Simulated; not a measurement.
4 guesses for AlPd₂ and where they end

All numbers below come from DFT PBE, scalar-relativistic, plane waves, PAW. All cells share a 420 eV cutoff and Γ-centred k meshes spaced at most about 0.3 Å⁻¹ (about 0.25 or finer for metals, 2π included). No spin polarisation in the final relaxations.

Each guess was relaxed in cell and atoms at zero pressure, within the symmetry of its start. These are static total energies at zero pressure. Coordination counts all near atoms (those within 1.25 times the shortest distance at each site; a plus sign parts nearer from farther groups).

```json
{"guess": "1", "made from": "a Materials Project cell", "start group": "Pnma", "V start (Å³/atom)": "14.4", "end group": "Pnma", "V end (Å³/atom)": "14.7", "coordination at the end": "Al 10, Pd 13", "gap on mesh (eV)": "0", "E over the lowest end (meV/atom)": "0"}
{"guess": "2", "made from": "random cell", "start group": "Amm2", "V start (Å³/atom)": "15.8", "end group": "P4/mmm", "V end (Å³/atom)": "16.7", "coordination at the end": "Al 8+2, Pd 4+6", "gap on mesh (eV)": "0", "E over the lowest end (meV/atom)": "277"}
{"guess": "3", "made from": "random cell", "start group": "P6_3mc", "V start (Å³/atom)": "17.0", "end group": "?", "V end (Å³/atom)": "?", "coordination at the end": "?", "gap on mesh (eV)": "?", "E over the lowest end (meV/atom)": "?"}
{"guess": "4", "made from": "random cell", "start group": "P6/mmm", "V start (Å³/atom)": "14.7", "end group": "P6/mmm", "V end (Å³/atom)": "16.7", "coordination at the end": "Al 8, Pd 8", "gap on mesh (eV)": "0", "E over the lowest end (meV/atom)": "602"}
```

Guess 3 as it starts:

```yaml
crystal:
  lattice:
    - [4.72129, 0.00000, 0.00000]
    - [-2.36064, 4.08876, 0.00000]
    - [0.00000, 0.00000, 5.29910]
  atoms:
    - { symbol: Al, position: [0.00000, 0.00000, 0.23282] }
    - { symbol: Al, position: [0.00000, 0.00000, 0.73282] }
    - { symbol: Pd, position: [0.33333, 0.66667, 0.62003] }
    - { symbol: Pd, position: [0.66667, 0.33333, 0.12003] }
    - { symbol: Pd, position: [0.33333, 0.66667, 0.12328] }
    - { symbol: Pd, position: [0.66667, 0.33333, 0.62328] }
```

Problem. Predict the end of this guess and its energy over the lowest end.

Solution. It ends in space group P6/mmm (No. 191), with a = 4.438 Å, c = 2.737 Å, 15.6 Å³/atom and no gap. It lies 0.43 eV/atom over the lowest end, above guess 2 and below guess 4. Counting all near atoms, this end has Al 14, Pd 11 and the lowest (guess 1) has Al 10, Pd 13.

Space group P6/mmm (No. 191). a = 4.438 Å, b = 4.438 Å, c = 2.737 Å, α = 90.00°, β = 90.00°, γ = 120.00°
```csv
atom,site,symmetry,x,y,z
Al,1b,6/mmm,0.0000,0.0000,0.5000
Pd,2c,-6m2,0.3333,0.6667,0.0000
```

The zero of energy is the elements' standard structures at the same level; no fitted shifts are applied.

Problem. Is the lowest end bound against the elements?

Solution. Yes: its formation energy is −0.82 eV/atom. It lies below the elements, which doesn't yet make it stable against other compounds or structures.

Cells relaxed within their symmetry can be saddle points. Some candidate types were left out of the draw beforehand, so a known form may be missing.

Run times: 4 of the runs behind this (PBE cell relaxation; inputs of 3 to 12 atoms) needed 23 s to 12 min of wall time each, on one thread of Arm Neoverse V2. Launch command: `dft run input.yaml --threads 1 --pin off --max-ram 2560MiB --backend cpu --events-out ev --progress --plain --runs-dir out`. The hosts were shared, and the program was a development build.
